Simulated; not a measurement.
An input for the program (NiH):

Contents of input.yaml:

```yaml
crystal:
  lattice:
    - [0.0, 1.8386712457, 1.8386712457]
    - [1.8386712457, 0.0, 1.8386712457]
    - [1.8386712457, 1.8386712457, 0.0]
  atoms:
    - { symbol: Ni, position_ang: [0.0457314312, -0.0544228302, -0.0766376562], spin: 1.0 }
    - { symbol: H, position_ang: [1.7299450989, 1.9250556982, 1.8219338214] }
kpoints:
  mp_grid: { grid: [12, 12, 12] }
scf:
  occupations: { method: fermi_dirac, width: 0.01 }
  max_iter: 80
hamiltonian:
  xc: lda
  pseudopotentials: { kind: all_electron, lapw: { basis_error: 0.001 } }
  hubbard: { sites: [{ species: H, l: f, u_eff: 4.0 }] }
magnetization:
  spin_polarized: true
  initial_magnetization: 1.0
  spin_locking: { lock_magnetization: hard }
output:
  forces: true
  stress: true
relax:
  f_tol: 0.02
  max_steps: 60
  cell: {}
```

Potentials or basis: all-electron LAPW, scalar-relativistic.

The run is started by

```sh
$ dft run input.yaml --threads 2 --pin off --max-ram 6144MiB --backend cpu --events-out ev --progress --plain --runs-dir out
```

Question: How does this run end?

Answer: The run stopped without a result. It printed:

Output:

```text
Error: invalid value for `hamiltonian.pseudopotentials.projection_atoms`: `1s1 4f0` of H: PBE doesn't bind the shell 4f of the free atom, whose level lies at +1.14 eV. Type another configuration
```

Cost: a run of the LDA cell relaxation behind this (2 atoms in its input) lasted 0.11 s of wall time on 2 threads of Intel Xeon 6975P-C (Granite Rapids), with a peak memory of 0.08 GiB. The host was shared with other jobs. The program was a development build.
